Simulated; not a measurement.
**Kick test of a cell of AlO2**

The cell was found from a structure generator's guess, not taken from experiment.

These are results of DFT PBE, scalar-relativistic, plane waves, PAW, not measurements. Plane waves to 420 eV, a k mesh through Γ of 14×16×16 on the computed 3-atom cell and Gaussian smearing (0.10 eV); collinear spin from starting moments 0.0 0.3 0.6 μB.

The cell below (3 atoms, space group Amm2 (No. 38)) is relaxed within its symmetry.

```
Al O
1.0
     3.54582    0.00000    0.00000
     0.00000    1.74602    2.55661
     0.00000   -1.74602    2.55661
Al O
1 2
Direct
  0.00000 0.00020 0.00020
  0.00000 0.63983 0.63983
  0.50000 0.08217 0.08217
```

For the test a repeat of it with 6 atoms (edges 3.10, 3.55, 5.83 Å) was strained at random (σ = 1.5 % a component), the atoms were moved at random (σ = 0.05 Å), and all was relaxed again on a coarse 8×6×4 mesh (in the run’s order of axes) with 0.20 eV smearing, with no symmetry imposed.

Another magnetic order may lie lower.

Question: Is the structure stable against such a distortion?

Answer: It returns, within 1 meV/atom of the unmoved cell on that mesh and with the same symmetry when read at 0.1 Å (P1 at 0.01 Å, so small strains and shifts remain). No instability shows in this cell; modes of other wave vectors, which need another repeat, aren't tested. Another cell of AlO2 relaxed alike, in Pnma (a cell as deposited in COD), lies 125 meV/atom lower, so this cell isn't the stable form at this level.

Wall times, where recorded: PBE single point (6 atoms), 21 s; PBE cell relaxation (3 runs, 3 to 12 atoms), 2.4 to 7.1 min each. They ran on one thread of Intel Xeon Platinum 8375C (Ice Lake). Launch command: `dft run input.yaml --threads 1 --pin off --max-ram 2560MiB --backend cpu --events-out ev --progress --plain --runs-dir out`. Each time covers all that its run computed. The hosts were shared, so the times are rough. The program was a development build.
